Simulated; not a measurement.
A 4-atom cell of NaLuO2 (R-3m) from a materials database, relaxed with r2SCAN, was run under altered settings. All numbers are computed, without spin polarisation but where a row says otherwise.

```xyz
4
Lattice="1.6586 0.9576 5.4798 -1.6586 0.9576 5.4798 0.0000 -1.9151 5.4798" Properties=species:S:1:pos:R:3 pbc="T T T"
Na    0.0000    0.0000    0.0000
Lu    0.0000    0.0000    8.2197
O     0.0000    0.0000    3.8970
O     0.0000    0.0000   12.5424
```

The base run's other keys:
```yaml
kpoints:
  mp_grid: { grid: [4, 4, 4] }
hamiltonian:
  xc: hse06
scf:
  occupations: { method: fixed }
  n_extra_bands: 5
```

It takes 18 iterations with 1033 plane waves at 420 eV and 13 k points, and leaves a mean stress of +1.29 GPa. The gap over this mesh is 5.593 eV. It ran on 4 threads of Intel(R) Xeon(R) Processor @ 2.50GHz (Skylake/Cascade Lake), with other jobs on the host.

Outcomes, with energy and stress as changes against the base:
```tsv
setting	outcome	ΔF (meV/atom)	Δ mean stress (GPa)	gap on the mesh (eV)	iterations	wall time
PBE hybrid, exx coeff 0.2, omega 0.1 1/Å	converged	–	+0.4	5.514	15	41 s
PBE hybrid, exx coeff 0.35, omega 0.1 1/Å	converged	–	-1.1	6.803	18	39 s
hamiltonian.xc: cam_b3lyp	converged	–	+0.1	8.769	18	41 s
basis.xc_grid: 3	converged	0.0	0.0	5.593	18	35 s
```
A dash marks a value that wasn't obtained or can't be compared. Stress is positive in compression. The base took 47 s.

- PBE hybrid, exx coeff 0.2, omega 0.1 1/Å. That is 20 % exact exchange, screened with ω = 0.1 1/Å, against HSE06's 25 % screened at 0.208 1/Å. The mean stress moves by +0.4 GPa and the gap on the mesh by -0.079 eV (to 5.514). Totals of different functionals aren't comparable. The program warns that on this mesh the truncation of the exchange isn't bounded, so part of the change can be an error of the mesh.
- PBE hybrid, exx coeff 0.35, omega 0.1 1/Å. That is 35 % exact exchange, screened with ω = 0.1 1/Å, against HSE06's 25 % screened at 0.208 1/Å. The mean stress moves by -1.1 GPa and the gap on the mesh by +1.210 eV (to 6.803). Totals of different functionals aren't comparable. The program warns that on this mesh the truncation of the exchange isn't bounded, so part of the change can be an error of the mesh.
- hamiltonian.xc: cam_b3lyp. The mean stress moves by +0.1 GPa (single components by up to 0.5) and the gap on the mesh by +3.175 eV (to 8.769). It's another functional on the same cell, so totals aren't comparable.

Within 1 meV an atom, 0.1 GPa and 0.005 eV of the base stay: basis.xc_grid: 3.

The runs are scalar-relativistic, without spin-orbit coupling.

The stress of a hybrid is loosely converged in these runs.

The meshes of the hybrids are coarse, so their gaps aren't converged to the digits shown.
